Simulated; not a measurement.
Input and command of a calculation (plane waves; scalar-relativistic PAW potentials unless the input names others):

```yaml
crystal:
  lattice:
    - [-2.5133693064, 2.5133693064, 3.6893905427]
    - [2.5133693064, -2.5133693064, 3.6893905427]
    - [2.5133693064, 2.5133693064, -3.6893905427]
  atoms:
    - { symbol: Si, position: [0.0, 0.0, 0.0] }
    - { symbol: Si, position: [0.75, 0.25, 0.5] }
    - { symbol: O, position: [0.9494276377, 0.6425836371, 0.8420112748] }
    - { symbol: O, position: [0.3574163629, 0.2345949119, 0.3420112748] }
    - { symbol: O, position: [0.7654050881, 0.1425836371, 0.1579887252] }
    - { symbol: O, position: [0.8574163629, 0.0505723623, 0.6579887252] }
basis:
  ecutwfc: "80 eV"
kpoints:
  mp_grid: { grid: [6, 6, 6] }
hamiltonian:
  xc: pbe
scf:
  occupations: { method: gaussian, width: 0.05 }
  max_iter: 75
output:
  forces: true
  eigenvalues: true
  stress: true
```

```bash
dft run input.yaml --threads 1 --pin off --max-ram 2560MiB --backend cpu --events-out ev --progress --plain --runs-dir out
```

Abridged log:
```
Basis set: ecut = 80 eV, 153 PW (Γ), exchange–correlation on 30×30×30 points (8 copies of the dense FFT grid, shifted against one another)
Bands: 22, of which v1, the nominal top of the filled ones, is band 16 counted from 1 (15 counted from 0)
Symmetry: 2 space group operations
k-points: 68 of 216 (time reversal used)
SCF iter   1: F=—  HF=-3383.781743 eV  |F-HF|=—  |Δ(HF+E_count)|=         —  Δρ=5.53e-1  dr2=2.02e2  ethr=1.77e-3  ⟨swp⟩=7.6  Hψ=8625  notcnv=0  defer=1
SCF iter   2: F=—  HF=-3299.544304 eV  |F-HF|=—  |Δ(HF+E_count)|=    8.42e1  Δρ=3.01e-1  dr2=5.49e1  ethr=1.77e-3  ⟨swp⟩=4.0  Hψ=4980  notcnv=0  defer=105
SCF iter   3: F=—  HF=-3265.992482 eV  |F-HF|=—  |Δ(HF+E_count)|=    3.36e1  Δρ=1.93e-2  dr2=4.64e-1  ethr=1.77e-3  ⟨swp⟩=5.1  Hψ=4953  notcnv=0  defer=55
automatic band count: iteration 3 solves 21 bands in place of 22: the levels show a gap, and the empty bands left out lie too high to hold charge; the band table lists the bands solved (type scf.n_extra_bands for more)
SCF iter   4: F=—  HF=-3265.958383 eV  |F-HF|=—  |Δ(HF+E_count)|=   3.41e-2  Δρ=3.62e-3  dr2=2.10e-2  ethr=1.45e-3  ⟨swp⟩=2.2  Hψ=2689  notcnv=0  defer=68
SCF iter   5: F=—  HF=-3265.978351 eV  |F-HF|=—  |Δ(HF+E_count)|=   2.00e-2  Δρ=1.80e-3  dr2=7.00e-3  ethr=6.56e-5  ⟨swp⟩=2.4  Hψ=2578  notcnv=0
automatic band count: iteration 5 solves 20 bands in place of 21: the levels show a gap, and the empty bands left out lie too high to hold charge; the band table lists the bands solved (type scf.n_extra_bands for more)
SCF iter   6: F=—  HF=-3265.975529 eV  |F-HF|=—  |Δ(HF+E_count)|=   2.82e-3  Δρ=2.85e-4  dr2=7.72e-5  ethr=2.19e-5  ⟨swp⟩=2.0  Hψ=2169  notcnv=0
SCF iter   7: F=—  HF=-3265.962955 eV  |F-HF|=—  |Δ(HF+E_count)|=   1.26e-2  Δρ=1.03e-4  dr2=1.01e-5  ethr=2.41e-7  ⟨swp⟩=2.2  Hψ=2378  notcnv=0
SCF iter   8: F=—  HF=-3265.962952 eV  |F-HF|=—  |Δ(HF+E_count)|=   2.84e-6  Δρ=1.76e-5  dr2=2.56e-7  ethr=3.16e-8  ⟨swp⟩=2.0  Hψ=2137  notcnv=0
SCF iter   9: F=-3265.962952 eV  HF=-3265.962952 eV  |F-HF|=5.88e-9  |Δ(HF+E_count)|=   6.75e-9  Δρ=2.71e-6  dr2=1.12e-8  ethr=3.13e-10  ⟨swp⟩=7.3  Hψ=7145  notcnv=0
SCF 1 converged in 9 iterations: F = -3265.962952 eV  dr2 = 1.12e-8
SCF converged after 9 iterations
Free energy (F): -3265.962952 eV
Harris-Foulkes:  -3265.962952 eV  (|F-HF|=5.88e-9)
Internal energy: -3265.962952 eV  (E = F + TS)
E sigma→0 (E₀):  -3265.962952 eV
Fermi energy:    4.972512 eV
--- Forces (eV/Å), atoms counted from 1 ---
  atom   1  Si     7.72513381    -7.26628941     1.95533275
  atom   2  Si     7.26628941    -7.72513381     1.95533275
  atom   3  O     -8.47611213     7.64186428    -7.26205221
  atom   4  O      7.37891721     6.25236635     5.30686885
  atom   5  O     -6.25236635    -7.37891721     5.30686885
  atom   6  O     -7.64186428     8.47611213    -7.26205221
--- Stress (GPa, compression-positive) ---
       75.654972       0.843276      19.551598
        0.843276      75.654972     -19.551598
       19.551656     -19.551656      72.606718
  P = ⅓ Tr σ = 74.6389 GPa (746.389 kbar)
```

Problem. Find the fault.

Solution. The fault is a cutoff far too low (basis.ecutwfc: 420 → "80 eV", the first being the value of the sound run). Setting it back cures it. The log, from which this was withheld above, says: «Warning: basis.ecutwfc = 80 eV is below the records' recommended 420 eV, and the density's cutoff is lower with it unless basis.ecutrho_ratio is high enough to keep the records' density cutoff: compare with a run at a higher cutoff» The run converged all the same, with an energy at zero smearing 47.0 eV/atom above the reference's, pressure 74.64 GPa, largest force 13.527 eV/Å, gap on the mesh 2.46 eV, so convergence alone doesn't show that an input is right. A reference run from the same start on usual settings converged with pressure 2.30 GPa, largest force 4.342 eV/Å, gap on the mesh 5.63 eV.

It took 2.2 s on 1 thread of Arm Neoverse V2 (shared host), peak memory 0.25 GiB.